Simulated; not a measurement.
Clean, relaxed (001) surface of Cu, space group P6_3/mmc (No. 194) (top face towards +c; atoms held fixed, by place in the list: 1):

```
Cu
1.0
     2.53050    0.00000    0.00000
    -1.26525    2.19148    0.00000
     0.00000    0.00000   21.12986
Cu
3
Direct
  0.33333 0.66667 0.40227
  0.66667 0.33333 0.49855
  0.33333 0.66667 0.59483
```

These are results of an electronic-structure code, DFT r2SCAN, scalar-relativistic, plane waves, PAW, not measurements. Plane waves to 500 eV, a k mesh through Γ of 12×12×1 on the computed 3-atom cell and Gaussian smearing (0.10 eV); no spin polarisation. The cell repeats along c with a dipole correction in the vacuum.

O (atom) is adsorbed on the top face, one adsorbate per 5.5 Å², and relaxed from 3 starting sites (fractions of a and b). E_ads counts from the clean slab and the free adsorbate (spin-polarised where it has unpaired electrons); negative means bound. Heights count from the highest slab atom after relaxation. Δφ is the top face's. Δp counts per cell along +c. Bonded neighbours lie within 1.25 times the sum of covalent radii (1.35 for H) and, on that scale, within 12 % of the closest. With the adsorbate the cell is lengthened along c to keep the vacuum.

```
                            start ends at E_ads (eV) height (Å) shortest contact  Δφ (eV)  Δp (e·Å)
         top (Cu) at (0.33, 0.67) (0.33, 0.67), 1 bonded neighbour (Cu)       -1.44        1.77       O–Cu 1.77 Å    +4.59    -0.136
hollow (Cu-Cu-Cu) at (0.00, 0.00) (0.00, 0.00), 3 bonded neighbours (Cu)       -2.69        1.16       O–Cu 1.87 Å    +3.74    -0.112
   bridge (Cu-Cu) at (0.83, 0.67) (0.00, 0.99), 3 bonded neighbours (Cu)       -2.69        1.16       O–Cu 1.87 Å    +3.74    -0.112
```

Among the sites tried, the lowest end comes from the hollow (Cu-Cu-Cu) at (0.00, 0.00) start; the bridge (Cu-Cu) at (0.83, 0.67) start ended within 0.02 eV of it, though not always at the same place; other sites may lie lower.

Each end is the local minimum or symmetric point that its start leads to. This isn't the usual crystal structure of Cu. The slab is only 4.1 Å thick, so the energies aren't converged with thickness.

For at least one of the starts the bottom face's work function also shifts by over 0.1 eV: the slab is too thin to screen the adsorbate, so the work functions aren't converged with thickness.

Spin polarisation was left out, and a magnetic state may lie lower.

Wall-clock times, where recorded: r2SCAN cell relaxation (2 atoms), 46 s on one thread of AMD EPYC 7R43 (Zen 3); r2SCAN relaxation (4 runs, 3 to 4 atoms), 1.8 to 5.7 min each on 2 threads of Intel Xeon at 2.5 GHz (Skylake/Cascade Lake); r2SCAN single point, 4.9 min on 8 threads (processor not recorded). Launch command of the longest: `dft run input.yaml --threads 2 --pin off --max-ram 5120MiB --backend cpu --events-out ev --progress --plain --runs-dir out`. The times give a sense of scale, and aren't a controlled comparison. Some hosts were shared with other jobs. The program was a development build.
